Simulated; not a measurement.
# HgF2: the band gap up the ladder of functionals

An exercise on one series of results from a longer session: the logs are not shown, and one member is left open.

Program: an electronic-structure code. PAW datasets, plane waves. The values are computed, spin-unpolarised, and not measurements.

## The cell

The cell was relaxed beforehand with r2SCAN+rVV10.

It is cubic, Fm-3m (No. 225); conventional cell a = 5.520 Å, 14.02 Å³ an atom. Around Hg lie 8 F at 2.39 Å; around F lie 4 Hg at 2.39 Å.

Coordinates:

```xyz
3
Lattice="0.0000 2.7601 2.7601 2.7601 0.0000 2.7601 2.7601 2.7601 0.0000" Properties=species:S:1:pos:R:3 pbc="T T T"
Hg    0.0000    0.0000    0.0000
F     4.1401    4.1401    4.1401
F     1.3800    1.3800    1.3800
```

The first run:

Input file input.yaml:

```yaml
crystal:
  lattice:
    - [0.0, 2.7600954372, 2.7600954372]
    - [2.7600954372, 0.0, 2.7600954372]
    - [2.7600954372, 2.7600954372, 0.0]
  atoms:
    - { symbol: Hg, position: [0.0, 0.0, 0.0] }
    - { symbol: F, position: [0.75, 0.75, 0.75] }
    - { symbol: F, position: [0.25, 0.25, 0.25] }
kpoints:
  mp_grid: { grid: [8, 8, 8] }
  band_path:
    path:
      - [[0.0, 0.0, 0.0], [0.5, 7.470877063678e-35, 0.5], [0.625, 0.25, 0.625]]
      - [[0.375, 0.375, 0.75], [0.0, 0.0, 0.0], [0.5, 0.5, 0.5], [0.5, 0.25, 0.75], [0.5, 7.470877063678e-35, 0.5]]
    npoints: 10
hamiltonian:
  xc: pbe
scf:
  occupations: { method: fermi_dirac, width: 0.02 }
  n_extra_bands: 4
output:
  forces: true
  stress: true
  eigenvalues: true
  write_density: true
  write_potential: true
  elf: true
  volumetric_format: npy
```

Started as:

```console
dft run input.yaml --threads 2 --pin off --max-ram 29491MiB --backend cpu --events-out ev --progress --plain --runs-dir out
```

Steps of the session up to this table: PBE bands along the symmetry lines; r2SCAN; Single point with HSE06; PBE+SOC at the same geometry; PBE0; Single point with LDA; DDH-PBE0 at the same geometry; HSE06+SOC at the same geometry; r2SCANh; Hartree-Fock.

One of the session's tables, all rows but one given; the rest of the session is left out.

| level | gap (eV) |
| --- | --- |
| PBE | 0.94 |
| r2SCAN | 1.50 |
| HSE06 | 2.90 |
| PBE+SOC | 0.52 |
| PBE0 | 3.64 |
| LDA | 0.70 |
| DDH-PBE0 | 3.78 |
| HSE06+SOC | ? |
| r2SCANh | 2.49 |
| Hartree-Fock | 12.76 |

Q: Estimate the row for HSE06+SOC from the others.

**Answer.** gap (eV): 2.47. In the column «gap (eV)» it lies between r2SCAN (1.50) and r2SCANh (2.49).

Meshes: PBE 8×8×8, r2SCAN 8×8×8, HSE06 6×6×6, PBE+SOC 8×8×8, PBE0 6×6×6, LDA 8×8×8, DDH-PBE0 6×6×6, HSE06+SOC 4×4×4, r2SCANh 6×6×6, Hartree-Fock 6×6×6

PBE reaches 32 % of the HSE06 value, and r2SCAN 52 %. PBE0 lies 0.74 eV above HSE06, which differs from it by screening the long-range exchange.

Limits of these values: Warnings in the runs' records: stress scf threshold loose, stress exchange threshold loose.

Timing: 10 timed runs behind this (inputs of 3 atoms) needed 1.1 s to 2.1 min of wall time each (median 97 s), on 2 threads of AMD EPYC 7R13 (Zen 3), plus one NVIDIA H100 GPU for 7 of the runs. For example: LDA single point, 1.1 s on 2 threads; PBE band structure, 1.4 s on 2 threads; r2SCAN single point, 2.2 s on 2 threads; HSE06 single point, 1.8 min on one NVIDIA H100 GPU, with 2 threads; PBE0 single point, 2 min on one NVIDIA H100 GPU, with 2 threads; r2SCANh single point, 2.1 min on one NVIDIA H100 GPU, with 2 threads. Each time covers all that its run computed. The hosts were shared with other jobs. The program was a development build.
